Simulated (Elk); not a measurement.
## A series in volume per atom on GaAs

All results are calculated (Elk 11.2.3 patched). All-electron APW+lo DFT of a crystal at fixed atoms; Kohn-Sham levels at symmetry points; band -1 is the highest filled and +1 the lowest empty one at that point, spin up along a +z start moment, with the sphere and l that carry most of the state.

Cell of the first row (space group F-43m, No. 216):
```
CELL_PARAMETERS angstrom
0.00000 2.76910 2.76910
2.76910 0.00000 2.76910
2.76910 2.76910 0.00000
ATOMIC_POSITIONS crystal
Ga 0.00000 0.00000 0.00000
As 0.75000 0.75000 0.75000
```

Settings of every row: method all-electron APW+lo; functional PBE; relativity scalar; k mesh 9x9x9; filling fermi-dirac; smearing width 0.0544 eV; radius times cutoff 8; density cutoff 16 1/bohr; wave l max 10; potential l max 7; inner l max 3; radial mesh scale 2; empty states per atom 8; radial step 4; loop limit 120; point nuclei yes; added local orbitals none.

Atom:
| element | start moment (sign of the seed field) | sphere radius (Å) |
| --- | --- | --- |
| Ga | 0 | 1.1219 |
| As | 0 | 1.1219 |

Limits: semilocal functionals tend to give too small a gap; no spin-orbit coupling, which shifts gaps with heavier elements (GaAs).

Limits of some rows: small gap, it may come from the mesh (row 7, 8, 9).

| row | volume per atom (Å³) | band gap (eV) | smallest direct gap on path (eV) |
| --- | --- | --- | --- |
| 1 | 21.234 | ? | ? |
| 2 | 21.686 | 0.824 | 0.824 |
| 3 | 22.138 | 0.665 | 0.665 |
| 4 | 22.364 | 0.588 | 0.588 |
| 5 | 22.59 | 0.512 | 0.512 |
| 6 | 22.815 | 0.438 | 0.438 |
| 7 | 23.041 | 0.364 | 0.364 |
| 8 | 23.493 | 0.221 | 0.221 |
| 9 | 23.945 | 0.083 | 0.083 |

Question: what band gap should row 1 give?

Worked fit of band gap. Take t = volume per atom − 23, in Å³. The shown rows have t = -1.314, -0.862, -0.636, -0.41, -0.185, 0.041, 0.493, 0.945. Least squares give band gap = 0.3774 − 0.3233 × t + 0.01254 × t² eV; a straight line predicts inner rows, each left out in turn, worse (root mean square 0.0047 against 0.0003 eV). All shown rows lie on it to the printed digit. The withheld row has t = -1.766, so the fit gives 0.3774 − 0.3233 × (-1.766) + 0.01254 × (-1.766)² = 0.987 eV.

The calculation gave 0.987 eV. The fit meets it to the printed digit. This row lies beyond the range of the fit.

The other values of row 1: smallest direct gap on path 0.987 eV.

Cost: 9 timed runs behind this (inputs of 2 atoms) needed 98 s to 2.2 min of wall time each (median 2 min), on one thread of Arm Neoverse N1 or Arm Neoverse V2. Launch command: `OMP_NUM_THREADS=1 elk`. The hosts were shared with other jobs.
